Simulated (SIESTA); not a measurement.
## TiRu under changes of volume

One of the cells (14.425 Å³/atom); the others are scaled copies at fixed shape and fractional positions:

```xyz
2
Lattice="3.0670 0.0000 0.0000 0.0000 3.0670 0.0000 0.0000 0.0000 3.0670" Properties=species:S:1:pos:R:3 pbc="T T T"
Ru    0.0000    0.0000    0.0000
Ti    1.5335    1.5335    1.5335
```

- Program: SIESTA 5.4.2
- Functional: PBEsol
- Potentials or basis: PseudoDojo 0.4 standard (PBEsol files)
- Basis: DZP (energy shift 0.003 Ry; two zetas on semicore shells)
- Grid cutoff: 800 Ry
- Energy shift: 0.003 Ry
- k mesh: 9 × 9 × 9
- Occupations: fermi-dirac, width 0.05 eV
- Spin: no spin polarisation

```csv
volume (Å³/atom),energy over the lowest point (meV/atom),pressure (GPa)
13.559,?,?
13.848,7.38,6.8
14.136,0.00,1.5
14.425,1.61,-3.3
14.713,11.40,-7.4
15.002,28.46,-11.4
15.290,52.14,-14.8
```

What does the run at 13.559 Å³/atom give?

Energy over the lowest point 24.79 meV/atom; pressure 12.6 GPa.

Worked out: A Birch-Murnaghan fit of order 3 (a polynomial in V^(-2/3)) to the other rows has its minimum at 14.22 Å³/atom with B0 = V·E''(V) = 239 GPa and B' = 4.1. It gives 24.82 meV/atom at 13.559 Å³/atom, against the run's 24.79, and -dE/dV = 12.7 GPa, against 12.6.

Energies are extrapolated to zero smearing.

Caveats: the basis of atomic orbitals isn't converged, which shifts pressures, moduli and gaps.

Timing: 7 timed runs behind this (PBEsol single point; inputs of 2 atoms) took 63 to 83 s of wall time each (median 69 s), on one thread of Intel Xeon 6975P-C (Granite Rapids). Launch command of the longest: `siesta TiRu.fdf > TiRu.out 2>&1`. The hosts were shared, so the times are rough.
